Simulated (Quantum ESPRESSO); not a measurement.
NaTiO2:

```
CELL_PARAMETERS angstrom
1.50659 0.86983 5.39905
-1.50659 0.86983 5.39905
0.00000 -1.73966 5.39905
ATOMIC_POSITIONS crystal
Ti 0.50000 0.50000 0.50000
Na 0.00000 0.00000 0.00000
O 0.23620 0.23620 0.23620
O 0.76380 0.76380 0.76380
```

The cell comes from a database or a generator and needn't be the stable form of this composition.

Base run:

- Program: Quantum ESPRESSO 7.5
- Functional: PBEsol
- Potentials or basis: GBRV 1.5 PBEsol
- Cutoff: 612 eV
- Density cutoff: 4898 eV
- k mesh: 8 × 8 × 8
- Occupations: fermi-dirac, width 0.05 eV
- Spin: no spin polarisation
- Hubbard terms: Ti d U = 6 eV

Its results: band gap on the k mesh none (metal or under the smearing width); pressure 1.4 GPa; largest force 0.136 eV/Å.

Q: The run is repeated on the same cell with these changes: hubbard terms from Ti d U = 6 eV to none. What comes out?

A: Band gap on the k mesh none (metal or under the smearing width); pressure -3.4 GPa; largest force 0.044 eV/Å.

Caveats: an odd number of electrons without spin polarisation forces a metal; a magnetic or distorted state may lie lower; U without spin polarisation on a metal has little footing (some runs); semilocal functionals often make such compounds metallic where correlation or magnetic order opens a gap, which also shifts bond lengths (some runs).

Of two timed runs behind this (inputs of 4 atoms), the shorter took 2.2 min of wall time and the longer 2.9 min, on 2 MPI ranks of Arm Neoverse V2. The hosts were shared with other jobs.
